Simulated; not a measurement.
A sound run on VS2 (P-3m1), total moment held at 0.56 μB (DFT, PBE, all-electron LAPW, scalar-relativistic):

```yaml
crystal:
  lattice:
    - [3.2696652275, 0.0, 0.0]
    - [-1.6348326138, 2.8316131489, 0.0]
    - [0.0, 0.0, 5.93307177]
  atoms:
    - { symbol: V, position: [0.0, 0.0, 0.0], spin: 0.56 }
    - { symbol: S, position: [0.6666666667, 0.3333333333, 0.76062333] }
    - { symbol: S, position: [0.3333333333, 0.6666666667, 0.23937667] }
magnetization:
  spin_polarized: true
  initial_magnetization: 0.56
  spin_locking: { lock_magnetization: hard }
kpoints:
  mp_grid: { grid: [9, 9, 5] }
scf:
  occupations: { method: fermi_dirac, width: 0.05 }
  lower_state_search: "off"
hamiltonian:
  xc: pbe
  pseudopotentials: { kind: all_electron, lapw: { basis_error: 0.001 } }
output:
  forces: true
  stress: true
  eigenvalues: false
```

It converged in 12 iterations. Site moments (μB): V1 0.58, S2 -0.03, S3 -0.03. Cell moment 0.56 μB. Pressure -1.02 GPa.

The input is then changed, output keys apart:

```diff
-  occupations: { method: fermi_dirac, width: 0.05 }
+  occupations: { method: gaussian, width: 0.01 }
```

Q: What happens?

A: The calculation finished and met its thresholds. Free energy -47559.9996 eV against -47560.0072 eV (not comparable, since the functional, the files or the filling changed), cell moment 0.56 μB, pressure -1.05 GPa.
```
settings of this run that can trade accuracy for cost: output.eigenvalues: false. Do not mix this run's numbers with those of runs without the same settings; the input reference describes each key
LAPW: plane waves up to 8.319 Å⁻¹, error target 1.0e-3 eV per atom; small_component_spin mean_spin; S in spheres of 1.064 Å, 14 of its electrons in bands, Dirac shells []; V in spheres of 1.298 Å, 13 of its electrons in bands, Dirac shells [] (how accurate: hamiltonian.pseudopotentials.lapw.basis_error, Limitations)
Engine: dft
Pseudopotentials: kind: all_electron
Pseudopotential: V, LAPW, valence charge 13, lapw/all_electron/scalar/gaussian/V, Koelling and Harmon's equation, gaussian nucleus
Pseudopotential: S, LAPW, valence charge 14, lapw/all_electron/scalar/gaussian/S, Koelling and Harmon's equation, gaussian nucleus
Functional definition: PBE
  parameter kappa = 0.804
  parameter beta = 0.06672455060314922
  exchange = pbe_x(kappa = kappa, mu = beta*pi^2/3)
  correlation = pbe_c(beta = beta)
Crystal: 3 atoms, lattice volume = 54.931 Å³
Basis set: ecut = 263.68681283490446 eV, 549 PW (Γ), exchange–correlation at level 2
Bands: 25, of which v1, the nominal top of the filled ones, is band 21 counted from 1 (20 counted from 0)
Symmetry: 12 space group operations
Space group: P-3m1 (ITA 164), of the structure as read, at distance tolerance 3.8e-5 Å
Magnetic group: BNS 164.85 (UNI 1315), of the structure as read, at distance tolerance 3.8e-5 Å
k-points: 50 of 405
Non-local potential: V, projectors of the file, none
Non-local potential: S, projectors of the file, none
Initial density: superposition of atomic densities (chi_scale 0.1, normalization cell, long waves kept (reshape's long-wave potential 0.09 eV rms))
[...]
--- Per-component energies (eV) ---
  E_band       = -2709.399011
  E_kinetic    = 47927.746842
  E_xc         = -2631.376270
  E_electrostatic = -92856.370042  (all electrons and nuclei)
  E_smearing   = -0.000098  (= −TS)
  E_closure    = 0.000000  (closes the sum)
  E_atoms      = -47540.848454  (free atoms, spherical and without spin; not in F)
  Σ components = -47559.999568   (vs F -47559.999568, Δ=0.00e0)
  Basis errors (estimates in eV, not in F): energy 4.8e-4 per atom: plane waves 4.3e-4 (2.5e-4 summed), levels above the bands 0.0e0, relativity 1.7e-8, radial functions 5.0e-5, core shells 1.1e-7; eigenvalues (radial functions only) 2.1e-6; not estimated: angular momenta, meshes, grids; target (lapw.basis_error) 1.0e-3; muffin-tin radii S 1.064 Å, V 1.298 Å
--- Forces (eV/Å), atoms counted from 1 ---
  atom   1  V     -0.00000000     0.00000000     0.00000000
  atom   2  S     -0.00000000     0.00000000    -0.17400612
  atom   3  S      0.00000000    -0.00000000     0.17400612
  max |Σ_I F_I| component: 2.89e-19 eV/Å
--- Stress (GPa, compression-positive) ---
       -2.785908      -0.000000      -0.000000
       -0.000000      -2.785908       0.000000
       -0.000000       0.000000       2.421504
  P = ⅓ Tr σ = -1.0501 GPa (-10.501 kbar)
settings of this run that can trade accuracy for cost: output.eigenvalues: false. Do not mix this run's numbers with those of runs without the same settings; the input reference describes each key
```

Time and hardware: of two timed runs behind this (inputs of 3 atoms), the shorter took 20 s of wall time and the longer 21 s, on 2 threads of Arm Neoverse V2. Launch command: `dft run input.yaml --threads 2 --pin off --max-ram 6144MiB --backend cpu --events-out ev --progress --plain --runs-dir out`. The hosts were shared with other jobs. The program was a development build.
